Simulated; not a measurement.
YSi₂: what changed settings do

The reference input for the program (plane-wave DFT with PAW):

```yaml
crystal:
  lattice:
    - [3.8300011707, 0.0, 0.0]
    - [-1.9150005853, 3.3168783103, 0.0]
    - [0.0, 0.0, 4.14]
  atoms:
    - { symbol: "Y", position: [0.0, 0.0, 0.0] }
    - { symbol: Si, position: [0.3333333333, 0.6666666667, 0.5] }
    - { symbol: Si, position: [0.6666666667, 0.3333333333, 0.5] }
basis:
  ecutwfc: 420
kpoints:
  mp_grid: { grid: [6, 6, 4] }
hamiltonian:
  xc: pbe
scf:
  occupations: { method: gaussian, width: 0.1 }
output:
  forces: true
  stress: true
  eigenvalues: true
```

Command:

```bash
dft run input.yaml --threads 1 --pin off --max-ram 1331MiB --backend cpu --events-out ev --progress --plain --runs-dir out
```

The run converges in 6 SCF iterations on 21 irreducible k-points: pressure 12.63 GPa, no gap.

The inputs are trials, many of them unsound on purpose. Their numbers show the effect of the settings and aren't properties of the material. Each trial's input is given as a difference from the reference's; energies are extrapolated to zero smearing where there is one, and pressure is positive in compression.

Trial 1:

```diff
 basis:
-  ecutwfc: 420
+  ecutwfc: "23 Ha"
 scf:
-  occupations: { method: gaussian, width: 0.1 }
+  occupations: { method: methfessel_paxton, width: 0.12 }
```

How does this run end?

The run converges in 6 SCF iterations on 21 irreducible k-points: energy 0.09 meV per atom below the reference, pressure 12.69 GPa, no gap.

Of two timed runs behind this (PBE single point; inputs of 3 atoms), the shorter took 2.9 s of wall time and the longer 3.2 s, on one thread (processor not recorded). The program was a development build.
